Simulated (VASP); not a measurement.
The system is Mg3Sb2.

```
Sb Mg
1.0
     4.58200    0.00000    0.00000
    -2.29100    3.96813    0.00000
     0.00000    0.00000    7.24400
Sb Mg
2 3
Cartesian
  2.2910 1.3227 5.5417
  0.0000 2.6454 1.7023
  0.0000 0.0000 0.0000
  2.2910 1.3227 2.6803
  0.0000 2.6454 4.5637
```

* Program: VASP 6.6.1
* Task: relaxation of cell and atoms
* Functional: PBE
* Potentials or basis: VASP PAW PBE potentials, release 64 (Sb, Mg)
* Cutoff: 600 eV
* k mesh: 7 × 7 × 4
* Occupations: fermi-dirac, width 0.05 eV
* Spin: no spin polarisation

At the start: pressure 1.0 GPa; volume 26.34 Å³/atom.

Q: How do energy, volume and symmetry change on relaxing?

A: Over 6 steps the energy falls by 7.9 meV/atom and the volume is 26.63 Å³/atom (+1.1 %); space group P-3m1 (No. 164, to 0.05 Å).

Step by step:
```tsv
step	energy change (eV)	largest force (eV/Å)	pressure (GPa)	volume (Å³)
1	0.0000	0.4974	0.95	131.71
2	-0.0266	0.2449	-0.25	134.72
3	-0.0275	0.1931	-0.50	135.42
4	-0.0349	0.1240	-0.24	134.32
5	-0.0384	0.0357	0.10	132.95
6	-0.0396	0.0087	0.00	133.13
```

Final structure:
```yaml
crystal:
  lattice:
    - [4.59485, 0.00000, 0.00000]
    - [-2.29742, 3.97925, 0.00000]
    - [0.00000, 0.00000, 7.28129]
  atoms:
    - { symbol: Sb, position: [0.66667, 0.33333, 0.77435] }
    - { symbol: Sb, position: [0.33333, 0.66667, 0.22565] }
    - { symbol: Mg, position: [0.00000, 0.00000, 0.00000] }
    - { symbol: Mg, position: [0.66667, 0.33333, 0.36769] }
    - { symbol: Mg, position: [0.33333, 0.66667, 0.63231] }
```

Run time: the PBE cell relaxation behind this (5 atoms in its input) took 2.9 min of wall time on one MPI rank of AMD EPYC 7R13 (Zen 3). The command was `mpirun -np 1 vasp_std > vasp.out`. The host was shared, so the time is rough.
